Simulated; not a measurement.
# YSb: strain energy, fitted

YSb, Fm-3m, a = 6.209 Å. The structure is a COD entry; whether it is the stable form wasn't checked. The program: r2SCAN, PAW, 500 eV, Γ-centred 12×12×8 mesh on 4 atoms, Gaussian smearing 0.10 eV; no spin polarisation. Series: equal strain along all axes, cell held, atoms fixed by symmetry; x is the strain in per cent. y is the free energy over the unstrained cell, V0 = 29.927 Å³/atom.

| x (%) | y (meV/atom) |
| --- | --- |
| -6.0 | ? |
| -4.0 | 96.30 |
| -2.0 | 22.68 |
| 0.0 | 0.00 |
| 2.0 | 20.16 |
| 4.0 | 76.15 |
| 6.0 | 161.95 |

Fit y = c2 x² + c3 x³ to the other rows, turn c2 into a modulus, and predict the missing energy.

Least squares on the rows shown. y = 5.4019 x² − 0.15159 x³. In eV per unit strain² c2 is 54.02; the stiffness is B for this strain (E = 9/2 B V0 ε², shape held): 2 × 54.02 × 160.2 / (9 × 29.927) = 64 GPa. At x = -6.0 the fit asked for gives 227.21 meV/atom. The run gave 230.34 meV/atom, so the fit is 3.13 meV/atom too low, 1.4 % of the span of the series, against an rms of 0.31 meV/atom on the fitted rows. The row lies outside the fitted range. With a term in x⁴ added, a fit to the same known rows predicts 229.97 meV/atom, so most of the miss is curvature that the known rows already hold.

Time and hardware: 7 of the runs behind this (r2SCAN single point; inputs of 4 atoms) took 61 to 86 s of wall time each (median 80 s), on one thread of Arm Neoverse V1 or Arm Neoverse V2. Launch command: `dft run input.yaml --threads 1 --pin off --max-ram 2560MiB --backend cpu --events-out ev --progress --plain --runs-dir out`. The hosts were shared, and the program was a development build.
